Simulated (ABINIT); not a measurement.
# YSb (Fm-3m) in ABINIT: further runs

One crystal, YSb, is run at these levels: PBEsol; tasks: single point.

Everything below comes from runs of ABINIT 10.8.3 (patched build). Logs are shortened: lines on timing, memory, paths and dates and some standing lists are left out, and cuts for length are marked. The log counts tension as positive stress, the text compression.

### Step 1. The crystal as given

The structure is cubic, space group Fm-3m (No. 225). Conventional cell: a = 6.190 Å, b = 6.190 Å, c = 6.190 Å, α = 90.00°, β = 90.00°, γ = 90.00°. Sb (site symmetry m-3m) has 6 Y at 3.10 Å as nearest neighbours. Around Y (site symmetry m-3m) lie 6 Sb at 3.10 Å.

### Step 2. Single point, PBEsol

Contents of run.abi:

```
pp_dirpath "./"
pseudos "Sb.upf, Y.upf"

acell 3*1.0
rprim
     0.0000000000     5.8487023557     5.8487023557
     5.8487023557     0.0000000000     5.8487023557
     5.8487023557     5.8487023557     0.0000000000
ntypat 2
znucl 51 39
natom 2
typat 1 2
xred
     0.0000000000     0.0000000000     0.0000000000
     0.5000000000     0.5000000000     0.5000000000

ecut 36.0

kptopt 1
ngkpt 6 6 6
nshiftk 1
shiftk 0.0 0.0 0.0

ixc -116133

nband 17
occopt 3
tsmear 0.00183747

nstep 100
tolvrs 1.0e-10

iomode 3
prtwf 0
prteig 0
prtebands 0
enunit 1
prtden 1
prtvha 1
prtvclmb 1
prtpot 1
prtelf 1
```

Potentials or basis: PseudoDojo NC SR PBEsol v0.4.1 standard.

Run with:

```console
> mpirun --bind-to none -np 4 abinit run.abi > log 2>&1
```

run.abo:

```text
.Version 10.8.3 of ABINIT
 Symmetries : space group Fm -3 m (#225); Bravais cF (face-center cubic)
================================================================================
 Values of the parameters that define the memory need of the present run
     intxc =       0    ionmov =       0      iscf =       7    lmnmax =       6
     lnmax =       6     mgfft =      48  mpssoang =       3    mqgrid =    3001
     natom =       2  nloc_mem =       1    nspden =       1   nspinor =       1
    nsppol =       1      nsym =      48    n1xccc =    2501    ntypat =       2
    occopt =       3   xclevel =       2
       mpw =        4152          nfft =      110592          nkpt =          16
================================================================================
================================================================================

--------------------------------------------------------------------------------
------------- Echo of variables that govern the present computation ------------
--------------------------------------------------------------------------------
 -outvars: echo values of preprocessed input variables --------
            acell      1.0000000000E+00  1.0000000000E+00  1.0000000000E+00 Bohr
              amu      1.21753000E+02  8.89058500E+01
             ecut      3.60000000E+01 Hartree
           enunit           1
              ixc     -116133
         kptrlatt        6    0    0      0    6    0      0    0    6
          kptrlen      4.96278852E+01
            natom           2
            nband          17
            ngfft          48      48      48
             nkpt          16
            nstep         100
             nsym          48
           ntypat           2
           occopt           3
        prtebands           0
           prteig           0
           prtelf           1
           prtpot           1
         prtvclmb           1
           prtvha           1
            prtwf           0
            rprim      0.0000000000E+00  5.8487023557E+00  5.8487023557E+00
                       5.8487023557E+00  0.0000000000E+00  5.8487023557E+00
                       5.8487023557E+00  5.8487023557E+00  0.0000000000E+00
          spgroup         225
           tolvrs      1.00000000E-10
           tsmear      1.83747000E-03 Hartree
            typat      1  2
           xangst      0.0000000000E+00  0.0000000000E+00  0.0000000000E+00
                       3.0949999979E+00  3.0949999979E+00  3.0949999979E+00
            xcart      0.0000000000E+00  0.0000000000E+00  0.0000000000E+00
                       5.8487023557E+00  5.8487023557E+00  5.8487023557E+00
             xred      0.0000000000E+00  0.0000000000E+00  0.0000000000E+00
                       5.0000000000E-01  5.0000000000E-01  5.0000000000E-01
            znucl       51.00000   39.00000

================================================================================

 chkinp: Checking input parameters for consistency.

================================================================================
== DATASET  1 ==================================================================

--- !DatasetInfo
iteration_state: {dtset: 1, }
dimensions: {natom: 2, nkpt: 16, mband: 17, nsppol: 1, nspinor: 1, nspden: 1, mpw: 4152, }
cutoff_energies: {ecut:  36.0, pawecutdg:  -1.0, }
electrons: {nelect:   2.60000000E+01, charge:   0.00000000E+00, occopt:   3.00000000E+00, tsmear:   1.83747000E-03, }
meta: {optdriver: 0, ionmov: 0, optcell: 0, iscf: 7, paral_kgb: 0, }
...

 Real(R)+Recip(G) space primitive vectors, cartesian coordinates (Bohr,Bohr^-1):
 R(1)=  0.0000000  5.8487024  5.8487024  G(1)= -0.0854890  0.0854890  0.0854890
 R(2)=  5.8487024  0.0000000  5.8487024  G(2)=  0.0854890 -0.0854890  0.0854890
 R(3)=  5.8487024  5.8487024  0.0000000  G(3)=  0.0854890  0.0854890 -0.0854890
 Unit cell volume ucvol=  4.0013686E+02 bohr^3
 Angles (23,13,12)=  6.00000000E+01  6.00000000E+01  6.00000000E+01 degrees

 getcut: wavevector=  0.0000  0.0000  0.0000  ngfft=  48  48  48
         ecut(hartree)=     36.000   => boxcut(ratio)=   2.14857

--- Pseudopotential description ------------------------------------------------
- pspini: atom type   1  psp file is ./Sb.upf
12 -116133 2 -1 1434                          pspcod,pspxc,lmax,lloc,mmax
     nproj     2     2     2

- pspini: atom type   2  psp file is ./Y.upf
12 -116133 2 -1 1746                          pspcod,pspxc,lmax,lloc,mmax
     nproj     2     2     2

   1.16751221E+03                                ecore*ucvol(ha*bohr**3)
--------------------------------------------------------------------------------

================================================================================

--- !BeginCycle
iteration_state: {dtset: 1, }
solver: {iscf: 7, nstep: 100, nline: 4, wfoptalg: 0, }
tolerances: {tolvrs: 1.00E-10, }
...

     iter   Etot(hartree)      deltaE(h)  residm     vres2
 ETOT  1  -131.02340434714    -1.310E+02 1.084E+00 1.401E+01
 ETOT  2  -131.64836169868    -6.250E-01 2.560E-02 3.807E+01
 ETOT  3  -131.65149527546    -3.134E-03 5.351E-03 9.237E+00
 ETOT  4  -131.65243778887    -9.425E-04 3.315E-03 9.597E-03
 ETOT  5  -131.65244132986    -3.541E-06 2.383E-03 5.255E-03
 ETOT  6  -131.65244177827    -4.484E-07 1.374E-03 1.884E-04
 ETOT  7  -131.65244179996    -2.169E-08 1.989E-03 8.203E-08
 ETOT  8  -131.65244180015    -1.942E-10 9.318E-04 1.302E-07
 ETOT  9  -131.65244180018    -2.419E-11 1.247E-03 2.797E-11

 At SCF step    9       vres2   =  2.80E-11 < tolvrs=  1.00E-10 =>converged.

 Compute ELF
--------------------------------------------------------------------------------

 Compute kinetic energy density

 Compute gradient of the electron density
 Electron Localization Function (ELF) [min:0;max:1]
)     Maximum=    8.9337E-01  at reduced coord.    0.3958    0.6042    0.6042
)     Minimum=    4.2974E-07  at reduced coord.    0.5000    0.5000    0.5000
   Integrated=    1.3973E+02

--------------------------------------------------------------------------------
 End of ELF section

 Cartesian components of stress tensor (hartree/bohr^3)
  sigma(1 1)=  9.77353020E-05  sigma(3 2)=  0.00000000E+00
  sigma(2 2)=  9.77353020E-05  sigma(3 1)=  0.00000000E+00
  sigma(3 3)=  9.77353020E-05  sigma(2 1)=  0.00000000E+00

--- !ResultsGS
iteration_state: {dtset: 1, }
comment   : Summary of ground state results
lattice_vectors:
- [  0.0000000,   5.8487024,   5.8487024, ]
- [  5.8487024,   0.0000000,   5.8487024, ]
- [  5.8487024,   5.8487024,   0.0000000, ]
lattice_lengths: [   8.27131,    8.27131,    8.27131, ]
lattice_angles: [ 60.000,  60.000,  60.000, ] # degrees, (23, 13, 12)
lattice_volume:   4.0013686E+02
convergence: {deltae: -2.419E-11, res2:  2.797E-11, residm:  1.247E-03, diffor: null, }
etotal    :  -1.31652442E+02
entropy   :   0.00000000E+00
fermie    :   2.56865106E-01
cartesian_stress_tensor: # hartree/bohr^3
- [  9.77353020E-05,   0.00000000E+00,   0.00000000E+00, ]
- [  0.00000000E+00,   9.77353020E-05,   0.00000000E+00, ]
- [  0.00000000E+00,   0.00000000E+00,   9.77353020E-05, ]
pressure_GPa:  -2.8755E+00
xred      :
- [  0.0000E+00,   0.0000E+00,   0.0000E+00, Sb]
- [  5.0000E-01,   5.0000E-01,   5.0000E-01,  Y]
cartesian_forces: # hartree/bohr
- [ -0.00000000E+00,  -0.00000000E+00,  -0.00000000E+00, ]
- [ -0.00000000E+00,  -0.00000000E+00,  -0.00000000E+00, ]
force_length_stats: {min:   0.00000000E+00, max:   0.00000000E+00, mean:   0.00000000E+00, }
...

 Integrated electronic density in atomic spheres:
 ------------------------------------------------
 Atom  Sphere_radius  Integrated_density
    1        2.00000         11.25776490
    2        2.00000          7.45705690
================================================================================

 ----iterations are completed or convergence reached----

 Mean square residual over all n,k,spin=   10.940E-06; max=  12.475E-04
 reduced coordinates (array xred) for    2 atoms
       0.000000000000      0.000000000000      0.000000000000
       0.500000000000      0.500000000000      0.500000000000
 rms dE/dt=  0.0000E+00; max dE/dt=  0.0000E+00; dE/dt below (all hartree)
    1       0.000000000000      0.000000000000      0.000000000000
    2       0.000000000000      0.000000000000      0.000000000000

 cartesian coordinates (angstrom) at end:
    1      0.00000000000000     0.00000000000000     0.00000000000000
    2      3.09499999789145     3.09499999789145     3.09499999789145

 cartesian forces (hartree/bohr) at end:
    1     -0.00000000000000    -0.00000000000000    -0.00000000000000
    2     -0.00000000000000    -0.00000000000000    -0.00000000000000
 frms,max,avg= 0.0000000E+00 0.0000000E+00   0.000E+00  0.000E+00  0.000E+00 h/b

 cartesian forces (eV/Angstrom) at end:
    1     -0.00000000000000    -0.00000000000000    -0.00000000000000
    2     -0.00000000000000    -0.00000000000000    -0.00000000000000
 frms,max,avg= 0.0000000E+00 0.0000000E+00   0.000E+00  0.000E+00  0.000E+00 e/A
 length scales=  1.000000000000  1.000000000000  1.000000000000 bohr
              =  0.529177210544  0.529177210544  0.529177210544 angstroms
 Fermi (or HOMO) energy (eV) =   6.98966   Average Vxc (eV)= -10.20236
 Eigenvalues (   eV  ) for nkpt=  16  k points:
 kpt#   1, nband= 17, wtk=  0.00463, kpt=  0.0000  0.0000  0.0000 (reduced coord)
 -35.62962  -20.83680  -20.83680  -20.80367  -20.80367  -20.80367  -15.61006  -15.61006
 -15.61006   -2.70039    7.90851    7.90851    7.90854    8.24729    8.24729    8.25148
   8.86603
 prteigrs : prtvol=0 or 1, do not print more k-points.

--- !EnergyTerms
iteration_state     : {dtset: 1, }
comment             : Components of total free energy in Hartree
kinetic             :  6.45531225289447E+01
hartree             :  2.91397328092324E+01
xc                  : -3.04391478354240E+01
Ewald energy        : -8.31797384827823E+01
psp_core            :  2.91778221916741E+00
local_psp           : -9.98033171776731E+01
non_local_psp       : -1.48406912421819E+01
internal            : -1.31652257180717E+02
'-kT*entropy'       : -1.84619459242410E-04
total_energy        : -1.31652441800176E+02
total_energy_eV     : -3.58244544405112E+03
band_energy         : -1.27013233510163E+01
...

 Cartesian components of stress tensor (hartree/bohr^3)
  sigma(1 1)=  9.77353020E-05  sigma(3 2)=  0.00000000E+00
  sigma(2 2)=  9.77353020E-05  sigma(3 1)=  0.00000000E+00
  sigma(3 3)=  9.77353020E-05  sigma(2 1)=  0.00000000E+00

-Cartesian components of stress tensor (GPa)         [Pressure= -2.8755E+00 GPa]
- sigma(1 1)=  2.87547186E+00  sigma(3 2)=  0.00000000E+00
- sigma(2 2)=  2.87547186E+00  sigma(3 1)=  0.00000000E+00
- sigma(3 3)=  2.87547186E+00  sigma(2 1)=  0.00000000E+00

== END DATASET(S) ==============================================================
================================================================================

 -outvars: echo values of variables after computation  --------
            acell      1.0000000000E+00  1.0000000000E+00  1.0000000000E+00 Bohr
           etotal     -1.3165244180E+02
            fcart     -0.0000000000E+00 -0.0000000000E+00 -0.0000000000E+00
                      -0.0000000000E+00 -0.0000000000E+00 -0.0000000000E+00
            rprim      0.0000000000E+00  5.8487023557E+00  5.8487023557E+00
                       5.8487023557E+00  0.0000000000E+00  5.8487023557E+00
                       5.8487023557E+00  5.8487023557E+00  0.0000000000E+00
           strten      9.7735301962E-05  9.7735301962E-05  9.7735301962E-05
                       0.0000000000E+00  0.0000000000E+00  0.0000000000E+00
           xangst      0.0000000000E+00  0.0000000000E+00  0.0000000000E+00
                       3.0949999979E+00  3.0949999979E+00  3.0949999979E+00
             xred      0.0000000000E+00  0.0000000000E+00  0.0000000000E+00
                       5.0000000000E-01  5.0000000000E-01  5.0000000000E-01
 Calculation completed.
```

Run time: 11 s. Hardware: 4 MPI ranks of Arm Neoverse V2, shared host; peak memory 0.36 GiB.

Results:

| Quantity | Value |
| --- | --- |
| Free energy | -3582.4454 eV |
| Pressure | -2.9 GPa |
| Band gap on the k mesh | none (metal or under the smearing width) |
| Valence electrons inside the program's atomic spheres | Sb 11.26; Y 7.46 |

Spin-orbit coupling is left out, which matters for the levels of Sb.

### Step 3. Single point, PBEsol

Contents of run.abi:

```
# Pseudopotentials
pp_dirpath "./"
pseudos "Sb.upf, Y.upf"

# Structure
acell 4.3769909755 4.3769909755 4.3769909755 Angstrom
rprim
     0.0000000000     0.7071067812     0.7071067812
     0.7071067812     0.0000000000     0.7071067812
     0.7071067812     0.7071067812     0.0000000000
ntypat 2
znucl 51 39
natom 2
typat 1 2
xred
     0.0000000000     0.0000000000     0.0000000000
     0.5000000000     0.5000000000     0.5000000000

# Plane-wave basis
ecut 36.0

# k points
kptopt 1
ngkpt 6 6 6
nshiftk 1
shiftk 0.0 0.0 0.0

# Exchange and correlation
ixc -116133

# Bands and occupations
nband 17
occopt 3
tsmear 0.00183747

# SCF cycle
nstep 100
tolvrs 1.0e-10

# Output
iomode 3
prtwf 0
prtden 0
prteig 0
prtebands 0
enunit 1
```

Potentials or basis: PseudoDojo NC SR PBEsol v0.4.1 standard.

Run with:

```console
> mpirun --bind-to none -np 4 abinit run.abi > log 2>&1
```

Wall time 12 s (4 MPI ranks of Arm Neoverse V1, shared host); peak memory 0.36 GiB.

It converged, with:

* Free energy: -3582.4454 eV
* Pressure: -2.9 GPa
* Band gap on the k mesh: none (metal or under the smearing width)
* Valence electrons inside the program's atomic spheres: Sb 11.26; Y 7.46

Levels at points of the mesh, in eV from the Fermi level:
```tsv
k point	band 10	band 11	band 12	band 13	band 14	band 15	band 16	band 17
(0.00, 0.00, 0.00)	-9.69	0.92	0.92	0.92	1.26	1.26	1.26	1.88
(0.50, 0.00, 0.00)	-8.24	-4.02	-1.60	-1.60	3.07	3.07	3.31	3.50
(0.50, 0.50, 0.00)	-8.54	-2.72	-0.56	-0.56	-0.28	2.70	3.03	3.72
```
